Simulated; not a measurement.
The system is TlCu2S2 (Thalcusite).

```xyz
5
Lattice="-1.8885 1.8885 6.6895 1.8885 -1.8885 6.6895 1.8885 1.8885 -6.6895" Properties=species:S:1:pos:R:3 pbc="T T T"
Tl    0.0000    0.0000    0.0000
Cu    1.8885    0.0000    3.3448
Cu    0.0000    1.8885    3.3448
S     0.0000    0.0000    8.5626
S     0.0000    0.0000    4.8165
```

```yaml
Program: an electronic-structure code
Task: single point
Functional: PBE
Potentials_or_basis: built-in PAW
Cutoff: "420 eV (not typed: the program's choice for these potentials)"
k_mesh: 10 × 10 × 10
Occupations: fermi-dirac, width 0.05 eV
Spin: no spin polarisation
```

On this cell: pressure -0.4 GPa; largest force 0.726 eV/Å; band gap on the k mesh none (metal or under the smearing width).

The same run follows on a disturbed copy (atoms moved at random, drawn with an rms of 0.05 Å):

```
CELL_PARAMETERS angstrom
-1.88855 1.88855 6.68955
1.88855 -1.88855 6.68955
1.88855 1.88855 -6.68955
ATOMIC_POSITIONS crystal
Tl 0.99825 0.99311 0.98774
Cu 0.24735 0.74826 0.49563
Cu 0.74474 0.26270 0.50879
S 0.63908 0.65553 0.01333
S 0.35841 0.35407 0.99309
```

**Question.** What changes?

**Answer.** The energy (extrapolated to zero smearing) moves by +0.1 meV/atom; pressure -0.3 GPa; largest force 0.709 eV/Å; band gap on the k mesh none (metal or under the smearing width).

Forces in eV/Å, atoms in the order of the input:
```
Tl   0.037  0.004 -0.053
Cu   0.072 -0.005  0.037
Cu  -0.099  0.033  0.058
S   -0.126 -0.009  0.657
S    0.116 -0.023 -0.699
```

Stress tensor (GPa, compression positive):
```
-0.19 -0.01  0.33
-0.01 -0.19 -0.04
 0.33 -0.04 -0.41
```

Caveats: the run has no spin polarisation.

Of two timed runs behind this (PBE single point; inputs of 5 atoms), the shorter needed 10 s of wall time and the longer 85 s, on 2 threads of Arm Neoverse V1. Launch command: `dft run input.yaml --threads 2 --pin off --max-ram 5120MiB --backend cpu --events-out ev --progress --plain --runs-dir out`. The hosts were shared, and the program was a development build.
